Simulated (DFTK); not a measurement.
TaC:

```
CELL_PARAMETERS angstrom
0.00000 2.22300 2.22300
2.22300 0.00000 2.22300
2.22300 2.22300 0.00000
ATOMIC_POSITIONS crystal
Ta 0.00000 0.00000 0.00000
C 0.50000 0.50000 0.50000
```

Base run:

```yaml
Program: DFTK 0.8.2
Functional: AM05
Potentials_or_basis: SG15 1.2 (PBE)
Cutoff: 1225 eV
k_mesh: 10 × 10 × 10
Occupations: fermi-dirac, width 0.05 eV
Spin: no spin polarisation
```

Its results: band gap on the k mesh none (metal or under the smearing width); pressure -3.7 GPa.

**Question.** After a change of settings the same cell gave: band gap on the k mesh none (metal or under the smearing width); pressure 13.3 GPa. Which change was it?
A. functional from AM05 to PBEsol; potentials or basis from SG15 1.2 (PBE) to dojo.nc.sr.pbesol.v0_4_1.standard.upf (PBEsol); cutoff from 1225 eV to 1116 eV; valence electrons from 31 to 17
B. functional from AM05 to BLYP
C. functional from AM05 to WC
D. functional from AM05 to LDA

**Answer.** B.

BLYP binds less tightly than AM05, so the same cell stands under more pressure.

Caveats: the potentials were made for another functional, which shifts forces and pressure.

Runs at the PBE level aren't shown here.

Wall times with 2 atoms in the input: PBEsol single point (2 runs), 2.3 to 2.5 min each; LDA single point, 2.5 min; BLYP single point, 2.5 min; AM05 single point, 2.5 min; WC single point, 2.5 min; RPBE single point, 2.6 min. They ran on one thread of AMD EPYC 7R32 (Zen 2) or AMD EPYC 7R43 (Zen 3). This isn't a like-for-like benchmark. The hosts were shared, so the times are rough.
